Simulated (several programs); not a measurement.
A 10-atom cell of Bi2S2O (P4/nmm) from a materials database, relaxed with r2SCAN+rVV10 in the unnamed code, was computed with several methods. Space group P4/nmm (No. 129), tetragonal; a = 3.949 Å, c = 13.908 Å in the conventional setting, 21.68 Å³ an atom. Bi is surrounded by 6 S at 2.50–3.34 Å; Bi is surrounded by 4 O at 2.34 Å and 4 S at 3.10 Å; S is surrounded by 5 Bi at 2.82–3.34 Å; S is surrounded by 5 Bi at 2.50–3.10 Å; O is surrounded by 4 Bi at 2.34 Å. Spin-unpolarised throughout.

```cif
data_structure
_symmetry_space_group_name_H-M 'P4/nmm:1'
_symmetry_Int_Tables_number 129
_cell_length_a 3.9485
_cell_length_b 3.9485
_cell_length_c 13.9083
_cell_angle_alpha 90.000
_cell_angle_beta 90.000
_cell_angle_gamma 90.000
_cell_volume 216.84
loop_
_atom_site_label
_atom_site_type_symbol
_atom_site_symmetry_multiplicity
_atom_site_Wyckoff_symbol
_atom_site_fract_x
_atom_site_fract_y
_atom_site_fract_z
_atom_site_occupancy
Bi1 Bi 2 c 0.00000 0.50000 0.86696 1
Bi2 Bi 2 c 0.50000 0.00000 0.58981 1
S1 S 2 c 0.50000 0.00000 0.89293 1
S2 S 2 c 0.00000 0.50000 0.68702 1
O1 O 2 b 0.00000 0.00000 0.50000 1
```

Gaps and times are for a single point on this cell; volume and bulk modulus come from each method's own relaxation or energy curve at fixed shape, which is too stiff where a cell has free coordinates or axes. Times are rough, from shared hosts (Arm Neoverse N1; Arm Neoverse V1). A dagger marks a closed or tiny gap in a crystal that DFT finds insulating: a failure of the method or a wrong SCF state. A double dagger marks a value from a curve with shape and coordinates held. PM7 (MOPAC), GFN1-xTB (tblite), GFN2-xTB (tblite) treat a cluster of cells at its zone centre, which samples few k points: where these miss a band edge, the gap comes out too large for that reason alone. Gaps from k meshes are read at a limited set of points (mesh, symmetry points, PBE's band edges), so each method's own least gap may be somewhat smaller. xTB and the PM methods were fitted mostly to molecules, and can miss a solid's gap by electronvolts. Minimal bases can be far off for gaps. Times of the plane-wave ladder aren't listed, since it ran on unlike processors and cards. Curves at held shape can't give the bulk modulus of a layered or molecular crystal, so none is listed. d marks a direct gap, i an indirect one (no mark: not told apart), a dash a value that wasn't computed or didn't pass its checks.

| method | kind | gap (eV) | own volume (Å³/atom) | bulk modulus (GPa) | atoms computed | processor time |
| --- | --- | --- | --- | --- | --- | --- |
| PBE-D3(BJ) | semilocal | – | 21.63 | – | 10 | – |
| r2SCAN+rVV10 | semilocal | – | 21.68 | – | 10 | – |
| PBE-D4 | semilocal | – | 21.60 | – | 10 | – |
| GFN1-xTB (tblite) | tight binding | 2.07 | 19.94‡ | – | cluster | – |
| light PBE (260 eV and a coarse mesh) | light plane-wave | 0.79 d | – | – | 10 | 8 s |
| GFN2-xTB (tblite) | tight binding | 1.98 | 20.12‡ | – | cluster | – |
| LDA | semilocal | 0.81 d | – | – | 10 | – |
| PBE/SZV (CP2K) | small basis | overlap 0.20† | 22.74‡ | – | 10 | – |
| PBE | semilocal | 0.90 d | – | – | 10 | – |
| PBE/DZVP (CP2K) | small basis | 0.88 d | – | – | 10 | – |
| r2SCAN | semilocal | 1.10 d | – | – | 10 | – |
| PM7 (MOPAC) | semi-empirical | 2.96 | – | – | cluster | – |
| PBE+SOC | semilocal | 0.39 d | – | – | 10 | – |
| HSE06 | hybrid | 1.30 d | – | – | 10 | – |
| PBE0 | hybrid | 1.89 d | – | – | 10 | – |
| r2SCANh | hybrid | 1.47 d | – | – | 10 | – |

Q: How far from the measured values lie the methods that can be set against them?

A:
- Volume, measured 21.65 Å³ an atom: PBE-D3(BJ) -0.1 %, r2SCAN+rVV10 +0.1 %, PBE-D4 -0.2 %.
The calculations are for a static lattice; samples hold vibrations, temperature and, in optical gaps, excitons. A measured value is shown where most reports agree with it, and only for the quantities listed. Sources: 21.65 Å³ an atom (from the lattice constants; a; 300 K; “Structures and Optical Absorption of Bi2OS2 and LaOBiS2”; powder contains 5.5 mass% Bi2S3 and 5.4 mass% Bi as impurities; 2015; arxiv:1508.01635).

Only the rows marked +SOC include spin-orbit coupling.
